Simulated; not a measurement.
HfRu:

```
Hf Ru
1.0
     3.23300    0.00000    0.00000
     0.00000    3.23300    0.00000
     0.00000    0.00000    3.23300
Hf Ru
1 1
Direct
  0.00000 0.00000 0.00000
  0.50000 0.50000 0.50000
```

| Quantity | Value |
| --- | --- |
| Program | unnamed code |
| Task | single point |
| Functional | PBE |
| Potentials or basis | all-electron LAPW, scalar-relativistic |
| Cutoff | 265 eV (chosen from the basis error) |
| Basis error allowed | 0.001 eV/atom |
| k mesh | 8 × 8 × 8 |
| Occupations | fermi-dirac, width 0.05 eV |
| Spin | no spin polarisation |

On this cell: pressure 2.8 GPa; largest force zero by symmetry; band gap on the k mesh none (metal or under the smearing width).

The same run follows on a disturbed copy (atoms moved at random, drawn with an rms of 0.05 Å):

```
CELL_PARAMETERS angstrom
3.23300 0.00000 0.00000
0.00000 3.23300 0.00000
0.00000 0.00000 3.23300
ATOMIC_POSITIONS crystal
Hf 0.99472 0.98927 0.01370
Ru 0.49172 0.50262 0.49955
```

Question: What changes?

Answer: The energy (extrapolated to zero smearing) moves by +6.8 meV/atom; pressure 3.0 GPa; largest force 0.429 eV/Å; band gap on the k mesh none (metal or under the smearing width).

Forces in eV/Å, atoms in the order of the input:
```
Hf  -0.066  0.291 -0.309
Ru   0.066 -0.291  0.309
```

Stress tensor (GPa, compression positive):
```
 3.07 -0.03  0.03
-0.03  3.01 -0.12
 0.03 -0.12  3.00
```

Of two timed runs behind this (PBE single point; inputs of 2 atoms), the shorter needed 32 s of wall time and the longer 6.8 min, on one thread of Arm Neoverse N1. Launch command: `dft run input.yaml --threads 1 --pin off --max-ram 3072MiB --backend cpu --events-out ev --progress --plain --runs-dir out`. The hosts were shared, and the program was a development build.
